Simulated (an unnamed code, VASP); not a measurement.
## GaN in VASP and in the unnamed code

```
Ga N
1.0
     0.00000    2.25350    2.25350
     2.25350    0.00000    2.25350
     2.25350    2.25350    0.00000
Ga N
1 1
Direct
  0.00000 0.00000 0.00000
  0.75000 0.75000 0.75000
```

The cell is a database's computed one.

Alike in both runs: task relaxation of cell and atoms; functional PBEsol; k mesh 8 × 8 × 8; no spin polarisation.

|  | VASP | unnamed code |
| --- | --- | --- |
| version | VASP 6.6.1 | unnamed code |
| potentials or method | VASP PAW PBE potentials, release 64 (Ga_d, N) | plane waves, PAW |
| plane-wave cutoff (eV) | 600 | 470 |
| occupations | gaussian, width 0.01 eV | fixed |
| valence electrons in the cell | 18 | 18 |

```tsv
	VASP	unnamed code	unnamed code less VASP
relaxed volume (Å³/atom)	11.35	11.37	+0.028
relaxed cell length with the largest relative difference (Å)	3.178	3.180	+0.0027
```

Caveats: the PAW data sets were made with another functional, which shifts forces and pressure a little (VASP).
